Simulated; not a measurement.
# Structure relaxation of SrAl4

The calculation used an electronic-structure code, DFT PBE, scalar-relativistic, plane waves, PAW.

The start is a database structure of SrAl4, space group I4/mmm (No. 139).

Input of the last, converged step (default PAW datasets):

```yaml
crystal:
  lattice:
    - [-2.22358122, 2.22358122, 5.6573967512]
    - [2.22358122, -2.22358122, 5.6573967512]
    - [2.22358122, 2.22358122, -5.6573967512]
  atoms:
    - { symbol: Sr, position: [0.0, 0.0, 0.0] }
    - { symbol: Al, position: [0.75, 0.25, 0.5] }
    - { symbol: Al, position: [0.25, 0.75, 0.5] }
    - { symbol: Al, position: [0.3833143439, 0.3833143439, 0.0] }
    - { symbol: Al, position: [0.6166856561, 0.6166856561, 0.0] }
basis:
  ecutwfc: 420
kpoints:
  mp_grid: { grid: [12, 12, 12] }
hamiltonian:
  xc: pbe
scf:
  occupations: { method: gaussian, width: 0.1 }
output:
  forces: true
  stress: true
  eigenvalues: true
relax:
  adjacent_minimum: "off"
  f_tol: 0.01
  max_steps: 80
  cell: { stress_tol: 0.05 }
```

Launched as:

```bash
dft run input.yaml --threads 1 --pin off --max-ram 2560MiB --backend cpu --events-out ev --progress --plain --runs-dir out
```

Time: 42 s on 1 thread of Intel(R) Xeon(R) Platinum 8488C (Sapphire Rapids), on a shared host, peak memory 0.58 GiB.

End of the output:

```
SCF converged after 5 iterations
Free energy (F): -5695.362433 eV
Harris-Foulkes:  -5695.362433 eV  (|F-HF|=9.09e-13)
Internal energy: -5695.355297 eV  (E = F + TS)
E sigma→0 (E₀):  -5695.358865 eV
Entropy (-TS):   -0.007136 eV (-1.427 meV/atom)
Fermi energy:    7.018933 eV
--- Per-component energies (eV) ---
  E_band       = -74.879039
  E_kinetic    = 332.394727
  E_local      = -708.835021  (includes V_loc(G=0)·N_el)
  E_nonlocal   = 243.949431
  E_hartree    = 194.044121
  E_xc         = -329.938912
  E_vxc        = -274.842009  (∫ρ·V_xc dr)
  E_paw        = -4564.495381  (= ΣΔE_a)
  E_vpaw       = -55.634390  (= ΣTr[D̂ρ^β])
  E_aug_tail   = -0.000010  (compensation charges beyond the density's cutoff)
  E_ewald      = -862.474252
  E_smearing   = -0.007136  (= −TS)
  E_closure    = 0.000000  (closes the sum)
  Σ components = -5695.362433   (vs F -5695.362433, Δ=0.00e0)
--- Forces (eV/Å), atoms counted from 1 ---
  atom   1  Sr     0.00000000     0.00000000     0.00000000
  atom   2  Al     0.00000000     0.00000000     0.00000000
  atom   3  Al     0.00000000     0.00000000     0.00000000
  atom   4  Al     0.00000000     0.00000000    -0.00613616
  atom   5  Al     0.00000000     0.00000000     0.00613616
  max |Σ_I F_I| component: 3.47e-17 eV/Å
--- Stress (GPa, compression-positive) ---
       -0.024938       0.000000       0.000000
        0.000000      -0.024938       0.000000
        0.000000       0.000000      -0.006863
  P = ⅓ Tr σ = -0.0189 GPa (-0.189 kbar)
--- Relaxed structure (2 steps of the walk, 2 accepted, 1 SCFs on fresh bases) ---
  F+E_penalty+E_count = -5695.36243347 eV   max|allowed force component| = 6.136e-3 eV/Å   (the final SCF, on the basis selected at the relaxed cell)
  cell:  # Å, volume = 111.9501 Å³
    - [-2.229853, 2.229853, 5.628753]
    - [2.229853, -2.229853, 5.628753]
    - [2.229853, 2.229853, -5.628753]
  atoms:
    - { symbol: Sr, position: [0.000000, 0.000000, 0.000000] }
    - { symbol: Al, position: [0.750000, 0.250000, 0.500000] }
    - { symbol: Al, position: [0.250000, 0.750000, 0.500000] }
    - { symbol: Al, position: [0.383804, 0.383804, 0.000000] }
    - { symbol: Al, position: [0.616196, 0.616196, 0.000000] }
```

Absolute energies hang on the potentials; compare differences alone.

The result has space group I4/mmm (No. 139). Around Sr lie 16 Al at 3.41–3.59 Å; Al on Wyckoff site d (2 atoms of the primitive cell) is coordinated by 4 Al at 2.69 Å; around Al on Wyckoff site e (2 atoms of the primitive cell) lie 5 Al at 2.62–2.69 Å.

Against the elements it lies at -0.22 eV/atom. Formation energies are uncorrected and refer to the elements' standard structures at the same level.

The k mesh leaves about 4 meV/atom of noise in metals.

A structure relaxed within its symmetry needn't be a true minimum.